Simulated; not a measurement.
A 4-atom cell of ZnCdSeS (P3m1) from a materials database, relaxed with r2SCAN, was run in a plane-wave code under altered settings. All numbers are computed, without spin polarisation but where a row says otherwise.

```xyz
4
Lattice="4.0429 0.0000 0.0000 -2.0215 3.5013 0.0000 0.0000 0.0000 6.7730" Properties=species:S:1:pos:R:3 pbc="T T T"
Zn    0.0000    2.3342    6.7084
Cd    0.0000    0.0000    3.5103
Se    0.0000    2.3342    2.3804
S     0.0000    0.0000    6.0402
```

The base run's other keys:
```yaml
kpoints:
  mp_grid: { grid: [6, 6, 4] }
hamiltonian:
  xc: pbe
scf:
  occupations: { method: fixed }
  n_extra_bands: 5
```

It takes 7 iterations with 1883 plane waves at 420 eV and 24 k points, and leaves a mean stress of +1.76 GPa. The gap over this mesh is 0.662 eV. It ran on 4 threads of Intel(R) Xeon(R) 6975P-C (Granite Rapids) (shared host).

Outcomes, with energy and stress as changes against the base:
```tsv
setting	outcome	ΔF (meV/atom)	Δ mean stress (GPa)	gap on the mesh (eV)	iterations	wall time
hamiltonian.xc: pbesol	converged	–	-3.13	0.548	8	1.7 s
scf.mixing.beta: 0.05	converged	0.0	0.00	0.662	10	1.7 s
basis.ecutwfc: 750	converged	-1.6	0.00	0.663	7	2.9 s
scf.occupations: gaussian 0.2	converged	0.0	0.00	0.662	7	1.4 s
scf.mixing.preconditioner: kerker	converged	0.0	0.00	0.662	9	1.6 s
basis.ecutwfc: 350	converged, warned	+3.4	+0.03	0.662	7	1.3 s
basis.ecutrho_ratio: 8	converged	0.0	0.00	0.662	7	1.5 s
scf.occupations: gaussian 0.001	converged	0.0	0.00	0.662	7	1.5 s
basis.ecutrho_ratio: 12	converged	0.0	0.00	0.662	7	1.9 s
scf.n_extra_bands: 24	converged	0.0	0.00	0.662	7	2.3 s
kpoints.mp_grid.grid: [8, 8, 1]	converged	-40	-0.19	0.681	8	1 s
scf.occupations: methfessel_paxton 1.5	converged	+43	-0.63	–	11	1.9 s
```
A dash marks a value that wasn't obtained or can't be compared. Stress is positive in compression. The base took 1.8 s.

- hamiltonian.xc: pbesol. The mean stress moves by -3.13 GPa and the gap on the mesh by -0.114 eV (to 0.548). It's another functional on the same cell, so totals aren't comparable.
- basis.ecutwfc: 350. 1401 plane waves in place of 1883. The free energy moves by +3.4 meV an atom, the mean stress by +0.03 GPa and the gap on the mesh by 0.000 eV (to 0.662). The basis is too small: these are errors of the cutoff. Warned: cutoff below recommended.
- kpoints.mp_grid.grid: [8, 8, 1]. The free energy moves by -40 meV an atom, the mean stress by -0.19 GPa (single components by up to 3.5) and the gap on the mesh by +0.019 eV (to 0.681). The mesh is too coarse.
- scf.occupations: methfessel_paxton 1.5. The free energy moves by +43 meV an atom, the mean stress by -0.63 GPa and the gap on the mesh by +0.127 eV (to 0.789). The term −TS is +129 meV an atom, of a sign that arises since this scheme's broadening is partly negative. A width of 1.5 eV moves electrons across a gap of 0.66 eV: this is no longer the ground state.

Within 1 meV an atom, 0.1 GPa and 0.005 eV of the base stay: scf.mixing.beta: 0.05; scf.occupations: gaussian 0.2; scf.mixing.preconditioner: kerker; basis.ecutrho_ratio: 8; scf.occupations: gaussian 0.001; basis.ecutrho_ratio: 12; scf.n_extra_bands: 24.

The runs are scalar-relativistic, without spin-orbit coupling.
